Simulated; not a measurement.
**TePd: LAPW beside PAW**

The same cell of TePd is computed with all-electron LAPW, PAW with frozen cores and datasets made for this crystal, to set the results side by side.

Method: DFT PBEsol, scalar-relativistic.

## Step 1: The system as given

The structure is hexagonal, space group P6_3/mmc (No. 194). The conventional cell has a = 4.152 Å, b = 4.152 Å, c = 5.672 Å, α = 90.00°, β = 90.00°, γ = 120.00°. Around Te (site symmetry -6m2) lie 6 Pd at 2.79 Å. Pd (site symmetry -3m) has 6 Te at 2.79 Å and 2 Pd at 2.84 Å in its first shell of neighbours.

Coordinates:

```cif
data_structure
_symmetry_space_group_name_H-M 'P6_3/mmc'
_symmetry_Int_Tables_number 194
_cell_length_a 4.1521
_cell_length_b 4.1521
_cell_length_c 5.6719
_cell_angle_alpha 90.000
_cell_angle_beta 90.000
_cell_angle_gamma 120.000
_cell_volume 84.68
loop_
_atom_site_label
_atom_site_type_symbol
_atom_site_symmetry_multiplicity
_atom_site_Wyckoff_symbol
_atom_site_fract_x
_atom_site_fract_y
_atom_site_fract_z
_atom_site_occupancy
Te1 Te 2 c 0.33333 0.66667 0.25000 1
Pd1 Pd 2 a 0.00000 0.00000 0.00000 1
```

The file gives the conventional cell by its symmetry; the runs use the cell typed in the input.

Structure: COD 9008909, as refined from experiment and not relaxed.

Atoms are numbered in the order of the input: Te1, Te2, Pd3, Pd4.

## Step 2: All-electron LAPW

input.yaml

```yaml
crystal:
  lattice:
    - [4.1520982337, 0.0, 0.0]
    - [-2.0760491169, 3.5958225494, 0.0]
    - [0.0, 0.0, 5.6719]
  atoms:
    - { symbol: Te, position: [0.3333333333, 0.6666666667, 0.25] }
    - { symbol: Te, position: [0.6666666667, 0.3333333333, 0.75] }
    - { symbol: Pd, position: [0.0, 0.0, 0.0] }
    - { symbol: Pd, position: [0.0, 0.0, 0.5] }
kpoints:
  mp_grid: { grid: [11, 11, 7] }
  band_path:
    path:
      - [0.0, 0.0, 0.0]
      - [0.5, 0.0, 0.0]
      - [0.3333333333, 0.3333333333, 0.0]
      - [0.0, 0.0, 0.0]
      - [0.0, 0.0, 0.5]
      - [0.5, 0.0, 0.5]
      - [0.3333333333, 0.3333333333, 0.5]
      - [0.0, 0.0, 0.5]
      - [0.5, 0.0, 0.5]
    npoints: 14
scf:
  occupations: { method: fermi_dirac, width: 0.03 }
hamiltonian:
  xc: pbesol
  pseudopotentials: { kind: all_electron, lapw: { basis_error: 0.001 } }
output:
  forces: true
  stress: true
  eigenvalues: true
  populations: true
  dos: { projected: true, de: 0.2, e_range: [-14, 8] }
```

Started as:

```console
$ dft run input.yaml --threads 1 --pin off --max-ram 4096MiB --backend cpu --events-out ev --progress --plain --runs-dir out
```

The log of the run:

```text
Te: projections on atomic orbitals take those of the free atom 1s2 2s2 2p6 3s2 3p6 3d10 4s2 4p6 4d10 5s2 5p4, of charge +0.00 (hamiltonian.pseudopotentials.projection_atoms)
Pd: projections on atomic orbitals take those of the free atom 1s2 2s2 2p6 3s2 3p6 3d10 4s2 4p6 4d10, of charge +0.00 (hamiltonian.pseudopotentials.projection_atoms)
LAPW: plane waves up to 8.203 Å⁻¹, error target 1.0e-3 eV per atom; small_component_spin mean_spin; Pd in spheres of 1.400 Å, 28 of its electrons in bands, Dirac shells []; Te in spheres of 1.385 Å, 24 of its electrons in bands, Dirac shells []
Engine: dft
Pseudopotentials: kind: all_electron
Pseudopotential: Te, LAPW, valence charge 24, Koelling and Harmon's equation, gaussian nucleus
Pseudopotential: Pd, LAPW, valence charge 28, Koelling and Harmon's equation, gaussian nucleus
Functional definition: PBEsol
  exchange = pbesol_x
  correlation = pbesol_c
Crystal: 4 atoms, lattice volume = 84.683 Å³
Basis set: ecut = 256.3519265129701 eV, 783 PW (Γ), exchange–correlation at level 2
Bands: 63, of which v1, the nominal top of the filled ones, is band 52 counted from 1 (51 counted from 0)
Symmetry: 24 space group operations
Space group: P63/mmc (ITA 194), of the structure as read, at distance tolerance 4.4e-5 Å
k-points: 64 of 847
Non-local potential: Te, projectors of the file, none
Non-local potential: Pd, projectors of the file, none
Initial density: superposition of atomic densities (chi_scale 0.1, normalization cell, long waves kept (reshape's long-wave potential 0.00 eV rms))
Initial wavefunctions: plane waves of lowest kinetic energy (no species holds an atomic orbital)
Functional: x = pbesol(κ = 0.804, μ = 0.12345679012345678), c = pbesol(β = 0.046)
iter 1 solved again at ethr=4.32e-3 eV; its pass at ethr=1.00e-1 eV (dr2=4.49e0 eV) is discarded
SCF iter   1: F=—  HF=-644097.863358 eV  |F-HF|=—  |Δ(HF+E_count)|=         —  Δρ=5.52e-2  dr2=4.50e0  ethr=4.32e-3  ⟨swp⟩=2.0  Hψ=25288  notcnv=0
preconditioner: auto → LDOS  [metal: Δε(μ)=0.010 eV  Ē_g=9.898 eV  σ=0.030 eV  W_gap=0.08  n_scr=34 (ndim 8)  ℏωp=22.8 eV  f_vac=0.055  D(μ)=3.74/eV (n_scr^D=34)  β→1.0]
iter 2 solved again at ethr=3.77e-4 eV; its pass at ethr=4.32e-3 eV (dr2=3.92e-1 eV) is discarded
SCF iter   2: F=—  HF=-644094.963851 eV  |F-HF|=—  |Δ(HF+E_count)|=    2.90e0  Δρ=1.71e-2  dr2=3.92e-1  ethr=3.77e-4  ⟨swp⟩=2.0  Hψ=20435  notcnv=0  defer=1
SCF iter   3: F=—  HF=-644094.533025 eV  |F-HF|=—  |Δ(HF+E_count)|=   4.31e-1  Δρ=6.87e-3  dr2=5.77e-2  ethr=3.77e-4  ⟨swp⟩=3.0  Hψ=12610  notcnv=0
SCF iter   4: F=—  HF=-644094.408865 eV  |F-HF|=—  |Δ(HF+E_count)|=         —  Δρ=2.54e-3  dr2=9.91e-3  ethr=5.55e-5  ⟨swp⟩=2.0  Hψ=12022  notcnv=0
the basis was enlarged: its passes take 470.6 KiB over the memory plan, 1 of 1 planned eigensolver slots
SCF iter   5: F=—  HF=-644094.396097 eV  |F-HF|=—  |Δ(HF+E_count)|=   1.28e-2  Δρ=6.35e-4  dr2=7.25e-4  ethr=9.53e-6  ⟨swp⟩=2.0  Hψ=11666  notcnv=0
SCF iter   6: F=—  HF=-644094.395545 eV  |F-HF|=—  |Δ(HF+E_count)|=   5.52e-4  Δρ=1.46e-4  dr2=3.56e-5  ethr=6.97e-7  ⟨swp⟩=2.0  Hψ=11664  notcnv=0
SCF iter   7: F=—  HF=-644094.395532 eV  |F-HF|=—  |Δ(HF+E_count)|=   1.30e-5  Δρ=2.52e-5  dr2=3.69e-7  ethr=3.42e-8  ⟨swp⟩=2.0  Hψ=11666  notcnv=0
SCF iter   8: F=-644094.395532 eV  HF=-644094.395532 eV  |F-HF|=4.54e-9  |Δ(HF+E_count)|=   8.10e-8  Δρ=5.10e-6  dr2=1.73e-8  ethr=3.55e-10  ⟨swp⟩=2.0  Hψ=11665  notcnv=0
SCF 1 converged in 8 iterations: F = -644094.395532 eV  dr2 = 1.73e-8
NSCF: frozen V_eff on 113 k-points
SCF converged after 8 iterations
Free energy (F): -644094.395532 eV
Harris-Foulkes:  -644094.395532 eV  (|F-HF|=4.54e-9)
Internal energy: -644094.388888 eV  (E = F + TS)
E sigma→0 (E₀):  -644094.392210 eV
Entropy (-TS):   -0.006644 eV (-1.661 meV/atom)
Fermi energy:    17.054397 eV
--- Per-component energies (eV) ---
  E_band       = -8522.809754
  E_kinetic    = 676745.149373
  E_xc         = -17137.482330
  E_electrostatic = -1303702.055931  (all electrons and nuclei)
  E_smearing   = -0.006644  (= −TS)
  E_closure    = 0.000000  (closes the sum)
  E_atoms      = -644076.961637  (free atoms, spherical and without spin; not in F)
  Σ components = -644094.395532   (vs F -644094.395532, Δ=0.00e0)
  Basis errors (estimates in eV, not in F): energy 3.3e-4 per atom: plane waves 3.1e-4 (1.7e-4 summed), levels above the bands 9.0e-144, relativity 1.7e-8, radial functions 2.7e-5, core shells 3.2e-8; eigenvalues (radial functions only) 1.5e-6; not estimated: angular momenta, meshes, grids; target (lapw.basis_error) 1.0e-3; muffin-tin radii Pd 1.400 Å, Te 1.385 Å
--- Forces (eV/Å), atoms counted from 1 ---
  atom   1  Te    -0.00000000     0.00000000     0.00000000
  atom   2  Te     0.00000000     0.00000000     0.00000000
  atom   3  Pd     0.00000000     0.00000000     0.00000000
  atom   4  Pd     0.00000000     0.00000000    -0.00000000
  max |Σ_I F_I| component: 1.16e-18 eV/Å
--- Stress (GPa, compression-positive) ---
       -0.422501       0.000000       0.000000
        0.000000      -0.422501       0.000000
        0.000000       0.000000      -1.496851
  P = ⅓ Tr σ = -0.7806 GPa (-7.806 kbar)
--- Band table (eV; the first three rows and the last of 64) ---
  k-point 0: bands = ["-307.8844", "-307.8844", "-307.8844", "-307.8844", "-307.8403", "-307.8403", "-307.8403", "-307.8403", "-307.8297", "-307.8297", "-142.9265", "-142.9265", "-93.0329", "-93.0328", "-93.0282", "-93.0282", "-93.0281", "-93.0281", "-67.5616", "-67.5492", "-33.3968", "-33.3572", "-33.3572", "-33.3415", "-33.3415", "-33.2339", "-20.4723", "-20.4723", "-20.4659", "-20.4659", "-20.4653", "-20.4650", "-20.4639", "-20.4639", "-20.4606", "-20.4606", "3.5005", "5.8847", "10.4599", "11.5582", "11.5582", "12.5049", "13.3317", "13.3317", "13.7838", "13.7838", "14.8409", "14.8409", "15.9153", "15.9153", "16.7442", "17.4903", "18.8047", "18.8047", "19.3018", "20.3002", "22.2058", "22.2058", "25.0950", "25.0950", "25.4239", "25.9713", "26.7809"]
  k-point 1: bands = ["-307.8844", "-307.8844", "-307.8844", "-307.8844", "-307.8403", "-307.8403", "-307.8403", "-307.8403", "-307.8297", "-307.8297", "-142.9265", "-142.9265", "-93.0329", "-93.0328", "-93.0282", "-93.0282", "-93.0281", "-93.0281", "-67.5610", "-67.5498", "-33.3888", "-33.3565", "-33.3565", "-33.3423", "-33.3423", "-33.2421", "-20.4718", "-20.4718", "-20.4660", "-20.4660", "-20.4653", "-20.4650", "-20.4639", "-20.4639", "-20.4610", "-20.4610", "3.5796", "5.6823", "10.7586", "11.6297", "11.6297", "12.5940", "13.3843", "13.3843", "13.5884", "13.5884", "14.6525", "14.6525", "16.2626", "16.2626", "16.4500", "16.9687", "18.7348", "18.7348", "19.5911", "20.7503", "22.2478", "22.2478", "24.6268", "24.6268", "25.0583", "26.0334", "26.2590"]
  k-point 2: bands = ["-307.8844", "-307.8844", "-307.8844", "-307.8844", "-307.8403", "-307.8403", "-307.8403", "-307.8403", "-307.8297", "-307.8297", "-142.9265", "-142.9265", "-93.0329", "-93.0328", "-93.0281", "-93.0281", "-93.0281", "-93.0281", "-67.5593", "-67.5515", "-33.3664", "-33.3543", "-33.3543", "-33.3445", "-33.3445", "-33.2648", "-20.4706", "-20.4706", "-20.4664", "-20.4664", "-20.4652", "-20.4650", "-20.4638", "-20.4638", "-20.4619", "-20.4619", "3.8127", "5.2096", "11.4964", "11.8409", "11.8409", "12.8068", "13.1333", "13.1333", "13.5361", "13.5361", "14.3553", "14.3553", "15.8280", "15.9918", "16.9139", "16.9139", "18.5147", "18.5147", "20.2594", "21.4779", "22.3908", "22.3908", "23.8379", "23.8379", "24.4323", "24.6062", "26.8219"]
  k-point 63: bands = ["-307.8844", "-307.8844", "-307.8844", "-307.8844", "-307.8403", "-307.8403", "-307.8403", "-307.8403", "-307.8297", "-307.8297", "-142.9265", "-142.9265", "-93.0328", "-93.0328", "-93.0281", "-93.0281", "-93.0281", "-93.0281", "-67.5567", "-67.5540", "-33.3526", "-33.3523", "-33.3491", "-33.3488", "-33.3337", "-33.2975", "-20.4694", "-20.4693", "-20.4687", "-20.4657", "-20.4642", "-20.4639", "-20.4631", "-20.4629", "-20.4609", "-20.4608", "5.2393", "5.2629", "11.1153", "11.2095", "11.7172", "12.2366", "12.6795", "12.7216", "13.7879", "14.0355", "14.0655", "14.2139", "14.6037", "14.6673", "15.0545", "15.2378", "18.7382", "19.0279", "21.8213", "22.3026", "22.7122", "23.0986", "24.6367", "24.9993", "25.5368", "25.7905", "27.1279"]
--- Löwdin populations: 4 sites ---
  site symbol       q [e]
     0     Te     52.4209
     1     Te     52.4209
     2     Pd     45.3329
     3     Pd     45.3329
  spilling = 0.002513 (of n_electrons = 196.000000)
```

It took 2.4 min on 1 thread of Arm Neoverse V2, shared host; peak memory 0.82 GiB.

This run gives: pressure -0.78 GPa; no gap.

At the corners of the path (eV, zero at the Fermi level):

```
point  band 49  band 50  band 51  band 52  band 53  band 54  band 55
    Γ    -1.14    -1.14    -0.31     0.44     1.75     1.75     2.25
    M    -2.38    -2.22    -2.20    -1.61     0.81     2.21     3.86
    K    -2.28    -2.23    -1.19    -1.19    -0.52    -0.52     2.93
    Γ    -1.14    -1.14    -0.31     0.44     1.75     1.75     2.25
    A    -1.90    -1.90     0.81     0.81     0.81     0.81     4.41
    L    -2.67    -2.67    -0.48    -0.48     0.41     0.41     3.31
    H    -2.37    -2.37    -2.00    -2.00     2.05     2.05     5.24
    A    -1.90    -1.90     0.81     0.81     0.81     0.81     4.41
    L    -2.67    -2.67    -0.48    -0.48     0.41     0.41     3.31
```

States per cell, counted by energy window (eV from the Fermi level, on a grid of 0.20 eV):

```
from  to  total  Pd 4d  Te 5p
 -10  -9   0.00   0.00   0.00
  -9  -8   0.00   0.00   0.00
  -8  -7   0.00   0.00   0.00
  -7  -6   1.07   0.22   0.80
  -6  -5   3.72   1.51   2.13
  -5  -4   5.03   3.13   1.79
  -4  -3   4.96   3.57   1.26
  -3  -2   7.54   6.87   0.50
  -2  -1   3.19   1.97   1.03
  -1   0   2.30   1.04   1.07
   0   1   2.33   0.70   1.44
   1   2   1.82   0.47   1.22
   2   3   0.08   0.01   0.03
   3   4   1.25   0.03   0.08
   4   5   2.47   0.05   0.13
```

## Step 3: PAW with frozen cores

input.yaml: that of step 2 with these lines changed.

```diff
@@ -28,3 +28,3 @@
   xc: pbesol
-  pseudopotentials: { kind: all_electron, lapw: { basis_error: 0.001 } }
+  pseudopotentials: { kind: paw }
 output:
@@ -33,3 +33,9 @@
   eigenvalues: true
+  efg: { contact_densities: true }
   populations: true
+  bader: true
   dos: { projected: true, de: 0.2, e_range: [-14, 8] }
+  write_density: true
+  write_potential: true
+  elf: true
+  volumetric_format: npy
```

Started as:

```console
$ dft run input.yaml --threads 1 --pin off --max-ram 4096MiB --backend cpu --events-out ev --progress --plain --runs-dir out
```

The log of the run, shortened:

```text
Pd, Te: output.efg is read without spin–orbit coupling, which moves field gradients at and beside such atoms by some per cent and up to a factor of two; PAW files take it under magnetization.noncollinear and magnetization.spin_orbit
[...]
Pseudopotentials: kind: paw
Pseudopotential: Te, paw, valence charge 16, recommended cutoff 420 eV (normal)
Pseudopotential: Pd, paw, valence charge 18, recommended cutoff 420 eV (normal)
[... 1 set-up line as earlier in the session ...]
[...]
Crystal: 4 atoms, lattice volume = 84.683 Å³
Basis set: ecut = 420 eV, 1645 PW (Γ), exchange–correlation on 60×60×80 points (8 copies of the dense FFT grid, shifted against one another)
Bands: 41, of which v1, the nominal top of the filled ones, is band 34 counted from 1 (33 counted from 0)
[... 2 set-up lines as earlier in the session ...]
k-points: 64 of 847
[...]
  atom   2  Te V_zz =    +2.222194   η = 0.0000   by run symmetry: allowed
            electrostatic potential = -8652.964980 V   contact ρ = 1466682.951696 e/Å³
  atom   3  Pd V_zz =    -2.717331   η = 0.0000   by run symmetry: allowed
            electrostatic potential = -7250.672770 V   contact ρ = 864330.119731 e/Å³
  atom   4  Pd V_zz =    -2.717331   η = 0.0000   by run symmetry: allowed
            electrostatic potential = -7250.672770 V   contact ρ = 864330.119731 e/Å³
--- Band table (eV; the first three rows and the last of 64) ---
[...]
--- Löwdin populations: 4 sites ---
  site symbol       q [e]
     0     Te     16.4001
     1     Te     16.4001
     2     Pd     17.3406
     3     Pd     17.3406
  spilling = 0.007625 (of n_electrons = 68.000000)
--- Bader charges: 4 sites ---
  site symbol  charge [e]  shift [e]
     0     Te      0.2147     0.0003
     1     Te      0.2147     0.0003
     2     Pd     -0.2147     0.0003
     3     Pd     -0.2147     0.0003
  estimated error of the sums over rays = 6.6e-4 e
```

Run time: 39 s. Hardware: 1 thread of Arm Neoverse V2, shared host; peak memory 0.53 GiB.

This run gives: pressure -0.77 GPa; no gap; Vzz Te1 2.22 (η = 0.00), Pd3 -2.72 (η = 0.00) (10²¹ V/m²).

```
atom  Bader charge (e)  basin volume (Å³)
 Te1             +0.21              24.40
 Pd3             -0.21              17.94
```

Density in a lattice plane of the grid's cell (edges 4.15 and 5.67 Å, at 0.000 of the third edge), which holds Pd.

Ten even steps from '0' (0.12 e/Å³) to '9' (13.88 e/Å³):
```
875200000000000257
432000000000000023
100000000000000000
000000000000000000
000000000000000000
000000000000000000
100000000000000000
432000000000000023
875200000000000257
996200000000000269
875200000000000257
432000000000000023
100000000000000000
000000000000000000
000000000000000000
000000000000000000
100000000000000000
432000000000000023
875200000000000257
996200000000000269
```
Columns run along the first of these edges and rows up along the second, over one cell in 18 and 20 even steps from the bottom left corner. Atoms in the plane (fractional): Pd at (0.00, 0.00), Pd at (0.00, 0.50).

ELF in the same plane.

Values, 12 rows by 8 columns:
```
0.51 0.49 0.23 0.27 0.31 0.27 0.23 0.49
0.33 0.23 0.24 0.45 0.49 0.45 0.24 0.23
0.19 0.20 0.31 0.49 0.50 0.49 0.31 0.20
0.34 0.24 0.24 0.44 0.49 0.44 0.24 0.24
0.52 0.50 0.23 0.27 0.31 0.27 0.23 0.50
0.24 0.52 0.28 0.19 0.17 0.19 0.28 0.52
0.52 0.50 0.23 0.27 0.31 0.27 0.23 0.50
0.34 0.24 0.24 0.44 0.49 0.44 0.24 0.24
0.19 0.20 0.31 0.49 0.50 0.49 0.31 0.20
0.33 0.23 0.24 0.45 0.49 0.45 0.24 0.23
0.51 0.49 0.23 0.27 0.31 0.27 0.23 0.49
0.21 0.52 0.28 0.19 0.17 0.19 0.28 0.52
```
Columns run along the first of these edges and rows up along the second, over one cell in 8 and 12 even steps from the bottom left corner. Atoms in the plane (fractional): Pd at (0.00, 0.00), Pd at (0.00, 0.50).

Both are smooth fields of the valence electrons: close to the nuclei they are not physical.

The highest ELF values outside the cores: 0.54 beside Te, off the lines to its neighbours, 1.2 Å from Te; 0.54 on the Te–Pd line, 1.1 Å from Te.

## Step 4: Datasets made for this crystal

input.yaml: that of step 3 with these lines changed.

```diff
@@ -23,3 +23,3 @@
       - [0.5, 0.0, 0.5]
-    npoints: 14
+    npoints: 8
 scf:
@@ -28,3 +28,3 @@
   xc: pbesol
-  pseudopotentials: { kind: paw }
+  pseudopotentials: { kind: all_electron, datasets: crystal }
 output:
@@ -34,8 +34 @@
   efg: { contact_densities: true }
-  populations: true
-  bader: true
-  dos: { projected: true, de: 0.2, e_range: [-14, 8] }
-  write_density: true
-  write_potential: true
-  elf: true
-  volumetric_format: npy
```

Started as:

```console
$ dft run input.yaml --threads 1 --pin off --max-ram 4096MiB --backend cpu --events-out ev --progress --plain --runs-dir out
```

The log of the run, shortened:

```text
[...]
band count auto-derived: 21 (N_el = 32.0; filled up to band 16; 20 by the electrons, moments and atoms)
Pd, Te: output.efg is read without spin–orbit coupling, which moves field gradients at and beside such atoms by some per cent and up to a factor of two; PAW files take it under magnetization.noncollinear and magnetization.spin_orbit
[...]
[... 1 set-up line as earlier in the session ...]
Pseudopotential: Te, paw, valence charge 16, recommended cutoff 260 eV (normal), Koelling and Harmon's equation, gaussian nucleus
Pseudopotential: Pd, paw, valence charge 18, recommended cutoff 260 eV (normal), Koelling and Harmon's equation, gaussian nucleus
[... 1 set-up line as earlier in the session ...]
[...]
Crystal: 4 atoms, lattice volume = 84.683 Å³
Basis set: ecut = 260 eV, 795 PW (Γ), exchange–correlation on 48×48×60 points (8 copies of the dense FFT grid, shifted against one another)
[...]
--- PAW observables at the nuclei: V_zz in 10²¹ V/m², potentials from the cell's mean, atoms counted from 1 ---
  atom   1  Te V_zz =    +2.431796   η = 0.0000   by run symmetry: allowed
            electrostatic potential = -8651.000139 V   contact ρ = 1466508.756925 e/Å³
  atom   2  Te V_zz =    +2.431796   η = 0.0000   by run symmetry: allowed
            electrostatic potential = -8651.000139 V   contact ρ = 1466508.756925 e/Å³
  atom   3  Pd V_zz =    -2.670601   η = 0.0000   by run symmetry: allowed
            electrostatic potential = -7248.811862 V   contact ρ = 864332.324253 e/Å³
  atom   4  Pd V_zz =    -2.670601   η = 0.0000   by run symmetry: allowed
            electrostatic potential = -7248.811862 V   contact ρ = 864332.324253 e/Å³
--- Band table (eV; the first three rows and the last of 64) ---
  k-point 0: bands = ["3.5005", "5.8847", "10.4599", "11.5582", "11.5582", "12.5048", "13.3316", "13.3316", "13.7838", "13.7838", "14.8408", "14.8408", "15.9153", "15.9153", "16.7440", "17.4903", "18.8048", "18.8048", "19.3017"]
[...]
```

Wall time 38 s (1 thread of Arm Neoverse V2, shared host); peak memory 0.7 GiB.

Read from it: pressure -0.78 GPa; no gap; Vzz Te1 2.43 (η = 0.00), Pd3 -2.67 (η = 0.00) (10²¹ V/m²).

```
atom  contact density (e/Å³)
 Te1                 1466509
 Pd3                864332.3
```

## Step 5: Comparison

| method | pressure (GPa) | Vzz Te1 (10²¹ V/m²) | Vzz Pd3 (10²¹ V/m²) | SCF cycles, by the record's count |
| --- | --- | --- | --- | --- |
| LAPW | -0.78 | – | – | 8 |
| PAW | -0.77 | 2.22 | -2.72 | 6 |
| crystal datasets | -0.78 | 2.43 | -2.67 | 10 |

## Step 6: What came out

| quantity | value |
| --- | --- |
| pressure | LAPW -0.78, PAW -0.77, crystal datasets -0.78 GPa |
| gap (LAPW) | none |
| Bader charges (PAW) | Te1 +0.21, Pd3 -0.21 e |
| highest ELF (PAW) | 0.54, 1.20 Å from Te |

At this geometry the cell is under tension of 0.8 GPa, so it would shrink if let go. There is no gap at this level; the crystal is a metal here. Te 5p carries the largest share, 63 %, of the projected states within 0.3 eV of the Fermi level. The projection holds only the free atom's occupied shells (Te 5s, Te 5p, Pd 4d in this range). The field gradient at Pd3, the largest by crystal datasets, is -2.72 by PAW and -2.67 by crystal datasets (10²¹ V/m²), within 5 %. Spin–orbit coupling is left out, which moves gradients at and beside heavy atoms by some per cent and at worst by a factor of two. In pressure, PAW differs from LAPW by less than 0.01 GPa. The price, with the outputs that each input asks for: 2.4 min for LAPW against 39 s for PAW, about 4 to one. Spin-orbit coupling is left out, though the cell holds Te; in elements this heavy it can shift bands and gaps by tenths of an eV.
